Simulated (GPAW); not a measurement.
# ZrSeS in GPAW: the effect of functional

Slab: ZrSeS, a slab with vacuum.

```xyz
6
Lattice="3.7500 0.0000 0.0000 -1.8750 3.2476 0.0000 0.0000 0.0000 24.2321" Properties=species:S:1:pos:R:3 pbc="T T T"
Se    0.0000    2.1651    7.5000
Zr    1.8750    1.0825    9.1156
S     0.0000    0.0000   10.4973
Se    0.0000    2.1651   13.7348
Zr    1.8750    1.0825   15.3505
S     0.0000    0.0000   16.7321
```

The cell isn't the ideal one: the (0 0 1) slab of ZrSeS, cut from the database cell, not relaxed.

Alike in all runs:

* Program: GPAW 26.7.0
* Task: relaxation of the atoms
* Cutoff: 450 eV
* Basis: pw
* k mesh: 5 × 5 × 1
* Occupations: fermi-dirac, width 0.05 eV
* Spin: no spin polarisation

Each run relaxes the cell or the atoms first.

```csv
functional,potentials or basis,gap on the mesh (eV),work function (eV)
LDA,the program's PAW data sets (release 1.2.1) made for this functional,0.72,5.61
PBE,GPAW PAW data sets (gpaw-data 1.2.1),0.78,5.46
PBEsol,PAW data sets generated in the run's folder for this functional,0.73,5.48
RPBE,the program's PAW data sets (release 1.2.1) made for this functional,0.81,5.40
vdW-DF-cx,GPAW PAW data sets (gpaw-data 1.2.1),0.76,5.60
BEEF-vdW,GPAW PAW data sets (gpaw-data 1.2.1),?,?
```

**Question.** What does the run with functional BEEF-vdW give?

**Answer.** gap on the mesh 0.86 eV; work function 5.80 eV.

Caveats: the Fermi level lies in a gap; the real-space grid changes only in steps as the cell moves; without dispersion, layers of such crystals drift apart on relaxing, which shifts levels and gaps (some runs).

A k mesh can miss the band edges.

Wall times with 6 atoms in the input: LDA relaxation, 5.8 min; PBEsol relaxation, 6.3 min; BEEF-vdW relaxation, 6.3 min; PBE relaxation, 6.5 min; vdW-DF-cx relaxation, 7.1 min; RPBE relaxation, 9.1 min. They ran on one thread of Arm Neoverse V1. Each time covers all that its run computed. The hosts were shared, so the times are rough.
